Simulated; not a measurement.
**GaP: two-dimensional strain map**

The calculation used an electronic-structure code, DFT PBE, scalar-relativistic, plane waves, PAW. Cutoff 420 eV, Γ-centred 9×9×4 k-points, Gaussian smearing of 0.05 eV. No spin polarisation. Energies are free energies at this smearing, counted from the undisturbed cell; pressure is positive in compression.

Zero of the scan (relaxed at this level; this wurtzite form isn't the usual structure):

```
Ga P
1.0
     3.88111    0.00000    0.00000
    -1.94056    3.36114    0.00000
     0.00000    0.00000    6.39368
Ga P
2 2
Cartesian
  1.9406 1.1204 3.1965
  0.0000 2.2408 6.3934
  1.9406 1.1204 5.5884
  0.0000 2.2408 2.3916
```

The cell is strained by p along both x and y and by q along z, fractional coordinates fixed. Points are written (p, q).

Energy above the undisturbed cell in meV/atom (a dash: not computed):

```
 p \ q  -0.080  -0.040  0.000  0.040  0.080
-0.080   384.8   275.8  229.2      ?  250.0
-0.040       ?    83.5   50.5      ?   96.4
 0.000   107.5    23.5    0.0   17.7      –
```

(1) Fill in the withheld energies.

Answers

(1) (-0.080, 0.040): 225.3; (-0.040, -0.080): 178.1; (-0.040, 0.040): 59.4.

Cost: 14 of the runs behind this (PBE single point; inputs of 4 atoms) took 6.1 to 17 s of wall time each (median 7.3 s), on 1 to 2 threads of Intel Xeon at 2.5 GHz (Skylake/Cascade Lake), where recorded. Some hosts were shared, and the program was a development build.
